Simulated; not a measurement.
## Run record: MnAu2

The cell (6 atoms) is MnAu2 in the coordinates of a database entry, unrelaxed (space group I4/mmm, primitive cell doubled). Forces or pressure are large there, so the entry is far from the computed equilibrium and may be faulty or of a sample under other conditions. Source: COD entry 2310083; the sample's temperature and pressure aren't taken into account, and it need not be the stable phase.

These are results of DFT, PBE, PAW, plane waves, scalar-relativistic (development build ahead of 0.2.0), not measurements.

Input:

```yaml
crystal:
  lattice:
    - [-1.6815, 1.6815, 4.296]
    - [1.6815, -1.6815, 4.296]
    - [3.363, 3.363, -8.592]
  atoms:
    - { symbol: Mn, position: [0.0, 0.0, 0.0], spin: 4.5, spin_axis: [0.0, 0.0, 4.5] }
    - { symbol: Mn, position: [0.0, 0.0, 0.5], spin: 4.5, spin_axis: [4.5, 0.0, 0.0] }
    - { symbol: Au, position: [0.35, 0.35, 0.0] }
    - { symbol: Au, position: [0.35, 0.35, 0.5] }
    - { symbol: Au, position: [0.65, 0.65, 0.0] }
    - { symbol: Au, position: [0.65, 0.65, 0.5] }
hamiltonian:
  xc: pbe
  pseudopotentials: { kind: paw }
  noncollinear_xc: multicollinear
basis:
  ecutwfc: 420
kpoints:
  mp_grid: { grid: [4, 4, 3] }
scf:
  occupations: { method: gaussian, width: 0.1 }
  lower_state_search: "off"
  max_iter: 150
output:
  forces: true
  stress: true
magnetization:
  noncollinear: true
```

Launched as:
```sh
dft run input.yaml --threads 4 --pin off --max-ram 9216MiB --backend cpu --events-out ev --progress --plain --runs-dir out
```

What the program printed (shortened):

```
Warning: crystal.symmetry: narrowed to the stabiliser of the k-point mesh — unitary ops 16 → 8, anti-unitary 16 → 8; excluded 16 operations that carry a point of the 4×4×3 mesh (shift [0, 0, 0]) off the mesh (the run samples exactly the mesh kpoints.mp_grid names, as under crystal.symmetry.detect: false, and its converged state has the mesh's symmetry, not the crystal's; [...]
basis.fft_grid_basis auto: the FFT boxes are laid along the combinations [[1, 1, 1], [0, 1, 0], [-1, 1, 0]] of the cell's own vectors, 4.756, 4.910 and 4.756 Å long. The dense box has 32×36×32 points. Along the cell's own vectors, as sized, it would have 36×36×72, 2.53 times as many. [...]
Pseudopotentials: kind: paw
Pseudopotential: Mn, paw, valence charge 15, recommended cutoff 420 eV (normal), Mn.paw
Pseudopotential: Au, paw, valence charge 19, recommended cutoff 420 eV (normal), Au.paw
Functional definition: PBE
Crystal: 6 atoms, lattice volume = 97.174 Å³
Basis set: ecut = 420 eV, 1899 PW (Γ), FFT grids on a1+a2+a3, a2, −a1+a2, exchange–correlation on 64×72×64 points (8 copies of the dense FFT grid, shifted against one another)
Bands: 128, of which v1, the nominal top of the filled ones, is band 106 counted from 1 (105 counted from 0)
Symmetry: 8 space group operations + 8 with time reversal
Moments: of one size on atoms that these operations exchange, one fixing the others by the rotation that the starting moments gave each, and all in one plane where the starting moments lie in one or along one axis (crystal.symmetry.detect: false holds none)
k-points: 17 of 48
Non-local potential: Mn, projectors of the file, l = 0: 3, l = 1: 2, l = 2: 3, l = 3: 1
Non-local potential: Au, projectors of the file, l = 0: 3, l = 1: 2, l = 2: 2, l = 3: 1
Initial density: superposition of atomic densities (chi_scale 0.1, normalization cell, long waves kept (reshape's long-wave potential 0.00 eV rms))
Starting moments: Σ|m| = 9 μB on 2 of 6 sites
Initial wavefunctions: pseudopotential atomic-orbital guess
Functional: x = pbe(κ = 0.804, μ = 0.2195149727645171), c = pbe(β = 0.06672455060314922)
SCF iter   1: F=—  HF=-60423.415247 eV  |F-HF|=—  |Δ(HF+E_count)|=         —  Δρ=5.54e-1  dr2=4.31e2  dr2_m=3.19e1  ethr=3.10e-3  |M|=1.02e0 ∫|m|=1.81e0 μB  |m|>n=0.0e0 m-floor=0.0e0 τ_xc=2.4e-2 mc-row=0.0e0  β_m=0.30  ⟨swp⟩=4.1  Hψ=6252  notcnv=0  defer=20
preconditioner: auto → Kerker (q_TF=auto, 2.768 Å⁻¹)  [metal: Δε(μ)=0.015 eV  Ē_g=6.900 eV  σ=0.100 eV  W_gap=0.08  n_scr=28 (ndim 8)  ℏωp=28.7 eV  f_vac=0.000  D(μ)=9.06/eV (n_scr^D=116)]
spin=Noncollinear: Kerker preconditioning applied to the charge; magnetization (m_x, m_y, m_z) channels mix plain (no charge-response kernel on spin).
SCF iter   2: F=—  HF=-60401.567896 eV  |F-HF|=—  |Δ(HF+E_count)|=    2.18e1  Δρ=2.42e-1  dr2=4.01e1  dr2_m=8.69e-1  ethr=3.10e-3  |M|=4.88e0 ∫|m|=6.83e0 μB  |m|>n=0.0e0 m-floor=0.0e0 τ_xc=9.9e-3 mc-row=0.0e0  β_m=1.00  ⟨swp⟩=4.2  Hψ=5120  notcnv=0  defer=162
SCF iter   3: F=—  HF=-60395.685129 eV  |F-HF|=—  |Δ(HF+E_count)|=    5.88e0  Δρ=8.08e-2  dr2=4.20e0  dr2_m=1.01e0  ethr=3.10e-3  |M|=5.66e0 ∫|m|=7.76e0 μB  |m|>n=0.0e0 m-floor=0.0e0 τ_xc=1.5e-1 mc-row=0.0e0  β_m=1.00  ⟨swp⟩=3.8  Hψ=4479  notcnv=0  defer=229
SCF iter   4: F=—  HF=-60395.017815 eV  |F-HF|=—  |Δ(HF+E_count)|=   6.67e-1  Δρ=4.55e-2  dr2=3.11e0  dr2_m=1.64e-1  ethr=3.10e-3  |M|=5.72e0 ∫|m|=7.86e0 μB  |m|>n=0.0e0 m-floor=0.0e0 τ_xc=1.1e-1 mc-row=0.0e0  β_m=1.00  ⟨swp⟩=3.6  Hψ=4017  notcnv=0  defer=232
SCF iter   5: F=—  HF=-60394.996365 eV  |F-HF|=—  |Δ(HF+E_count)|=   2.15e-2  Δρ=4.47e-2  dr2=1.80e0  dr2_m=7.95e-2  ethr=2.93e-3  |M|=5.99e0 ∫|m|=8.17e0 μB  |m|>n=0.0e0 m-floor=0.0e0 τ_xc=1.1e-1 mc-row=0.0e0  β_m=1.00  ⟨swp⟩=3.2  Hψ=2956  notcnv=0  defer=222
SCF iter   6: F=—  HF=-60394.938689 eV  |F-HF|=—  |Δ(HF+E_count)|=   5.77e-2  Δρ=2.17e-2  dr2=6.07e-1  dr2_m=4.87e-2  ethr=1.70e-3  |M|=6.15e0 ∫|m|=8.30e0 μB  |m|>n=0.0e0 m-floor=0.0e0 τ_xc=1.0e-1 mc-row=0.0e0  β_m=1.00  ⟨swp⟩=2.0  Hψ=2694  notcnv=0  defer=243
SCF iter   7: F=—  HF=-60394.903852 eV  |F-HF|=—  |Δ(HF+E_count)|=   3.48e-2  Δρ=4.90e-3  dr2=4.54e-3  dr2_m=1.07e-2  ethr=5.73e-4  |M|=6.18e0 ∫|m|=8.31e0 μB  |m|>n=0.0e0 m-floor=0.0e0 τ_xc=1.1e-1 mc-row=0.0e0  β_m=0.30  ⟨swp⟩=3.1  Hψ=2928  notcnv=0  defer=243
Mixer restart at iter 7: flushing history
[... 23 iterations left out ...]
SCF iter  31: F=—  HF=-60395.154892 eV  |F-HF|=—  |Δ(HF+E_count)|=   5.97e-6  Δρ=1.52e-4  dr2=4.46e-6  dr2_m=1.03e-5  ethr=4.60e-9  |M|=7.90e0 ∫|m|=8.48e0 μB  |m|>n=0.0e0 m-floor=0.0e0 τ_xc=6.9e-3 mc-row=0.0e0  β_m=0.05  ⟨swp⟩=2.0  Hψ=2273  notcnv=0  defer=214
SCF iter  32: F=—  HF=-60395.154897 eV  |F-HF|=—  |Δ(HF+E_count)|=   4.96e-6  Δρ=1.12e-4  dr2=3.65e-6  dr2_m=5.59e-6  ethr=4.21e-9  |M|=7.90e0 ∫|m|=8.48e0 μB  |m|>n=0.0e0 m-floor=0.0e0 τ_xc=6.3e-3 mc-row=0.0e0  β_m=0.06  ⟨swp⟩=2.6  Hψ=3164  notcnv=0  defer=214
SCF iter  33: F=—  HF=-60395.154902 eV  |F-HF|=—  |Δ(HF+E_count)|=   4.76e-6  Δρ=9.04e-5  dr2=1.14e-6  dr2_m=3.64e-6  ethr=3.45e-9  |M|=7.90e0 ∫|m|=8.48e0 μB  |m|>n=0.0e0 m-floor=0.0e0 τ_xc=9.0e-3 mc-row=0.0e0  β_m=0.05  ⟨swp⟩=2.0  Hψ=3773  notcnv=0  defer=214
SCF iter  34: F=—  HF=-60395.154902 eV  |F-HF|=—  |Δ(HF+E_count)|=   2.65e-7  Δρ=8.83e-5  dr2=1.04e-6  dr2_m=3.47e-6  ethr=1.07e-9  |M|=7.90e0 ∫|m|=8.48e0 μB  |m|>n=0.0e0 m-floor=0.0e0 τ_xc=9.7e-3 mc-row=0.0e0  β_m=0.17  ⟨swp⟩=1.0  Hψ=1962  notcnv=0  defer=214
SCF iter  35: F=—  HF=-60395.154919 eV  |F-HF|=—  |Δ(HF+E_count)|=   1.71e-5  Δρ=4.50e-5  dr2=1.63e-7  dr2_m=9.03e-7  ethr=9.77e-10  |M|=7.90e0 ∫|m|=8.48e0 μB  |m|>n=0.0e0 m-floor=0.0e0 τ_xc=3.3e-3 mc-row=0.0e0  β_m=0.68  ⟨swp⟩=3.1  Hψ=4425  notcnv=0  defer=214
SCF iter  36: F=—  HF=-60395.154925 eV  |F-HF|=—  |Δ(HF+E_count)|=   5.36e-6  Δρ=1.61e-5  dr2=1.25e-8  dr2_m=1.16e-7  ethr=9.43e-11  |M|=7.90e0 ∫|m|=8.48e0 μB  |m|>n=0.0e0 m-floor=0.0e0 τ_xc=8.6e-4 mc-row=0.0e0  β_m=0.88  ⟨swp⟩=12.1  Hψ=11704  notcnv=0
SCF iter  37: F=-60395.154925 eV  HF=-60395.154925 eV  |F-HF|=1.57e-8  |Δ(HF+E_count)|=   7.52e-7  Δρ=6.01e-6  dr2=3.35e-8  dr2_m=4.13e-9  ethr=1.18e-11  |M|=7.90e0 ∫|m|=8.48e0 μB  |m|>n=0.0e0 m-floor=0.0e0 τ_xc=3.9e-5 mc-row=0.0e0  ⟨swp⟩=4.5  Hψ=7713  notcnv=0
SCF 1 converged in 37 iterations: F = -60395.154925 eV  dr2 = 3.35e-8
  greatest PAW one-centre occupation: 1.000 electrons in one spin orbital (limit 2), on the Mn atom at site 0 (counted from 0), in its partial waves of l = 1
SCF converged after 37 iterations
Magnetization: |M| = 7.8982 μB,  M = (+5.5849, +0.0000, +5.5849) μB
Absolute magnetization: 8.4826 μB (∫|m|, with the PAW one-centre terms)
  site 0: m = (+2.6724, +0.0000, +2.6723) μB, |m| = 3.7792 μB  (R = 1.12 Å)
  site 1: m = (+2.6723, -0.0000, +2.6724) μB, |m| = 3.7792 μB  (R = 1.12 Å)
  site 2: m = (+0.0535, -0.0000, +0.0535) μB, |m| = 0.0756 μB  (R = 1.06 Å)
  site 3: m = (+0.0535, +0.0000, +0.0535) μB, |m| = 0.0756 μB  (R = 1.06 Å)
  site 4: m = (+0.0535, +0.0000, +0.0535) μB, |m| = 0.0756 μB  (R = 1.06 Å)
  site 5: m = (+0.0535, -0.0000, +0.0535) μB, |m| = 0.0756 μB  (R = 1.06 Å)
Free energy (F): -60395.154925 eV
Harris-Foulkes:  -60395.154925 eV  (|F-HF|=1.57e-8)
Internal energy: -60395.140656 eV  (E = F + TS)
E sigma→0 (E₀):  -60395.147791 eV
Entropy (-TS):   -0.014269 eV (-2.378 meV/atom)
Fermi energy:    19.348121 eV
--- Per-component energies (eV) ---
  E_band       = -1325.721734
  E_kinetic    = 3024.310980
  E_local      = -10721.821398  (includes V_loc(G=0)·N_el)
  E_nonlocal   = 787.728872
  E_hartree    = 4514.852663
  E_xc         = -1139.905365
  E_vxc        = -1392.654347  (∫ρ·V_xc dr)
  E_paw        = -41432.871913  (= ΣΔE_a)
  E_vpaw       = -2052.998979  (= ΣTr[D̂ρ^β])
  E_aug_tail   = 0.005554  (compensation charges beyond the density's cutoff)
  E_ewald      = -15427.440048
  E_smearing   = -0.014269  (= −TS)
  E_closure    = -0.000000  (closes the sum)
  Σ components = -60395.154925   (vs F -60395.154925, Δ=0.00e0)
--- Forces (eV/Å), atoms counted from 1 ---
  atom   1  Mn     0.00000000     0.00000000     0.00000000
  atom   2  Mn     0.00000000     0.00000000     0.00000000
  atom   3  Au     0.01259906     0.01259906    -2.16630105
  atom   4  Au     0.01259906     0.01259906    -2.16630105
  atom   5  Au    -0.01259906    -0.01259906     2.16630105
  atom   6  Au    -0.01259906    -0.01259906     2.16630105
  max |Σ_I F_I| component: 8.88e-16 eV/Å
--- Stress (GPa, compression-positive) ---
        5.103758       0.112584      -0.198973
        0.112584       5.103758      -0.198973
       -0.198972      -0.198972      15.797440
  P = ⅓ Tr σ = 8.6683 GPa (86.683 kbar)
```

The mesh has less symmetry than the lattice, which lowers the symmetry of the run. The program warns that the starting moments weren't kept.

The run took 43 s on 4 threads of Arm Neoverse V2, with other jobs on the host, peak memory 0.98 GiB.
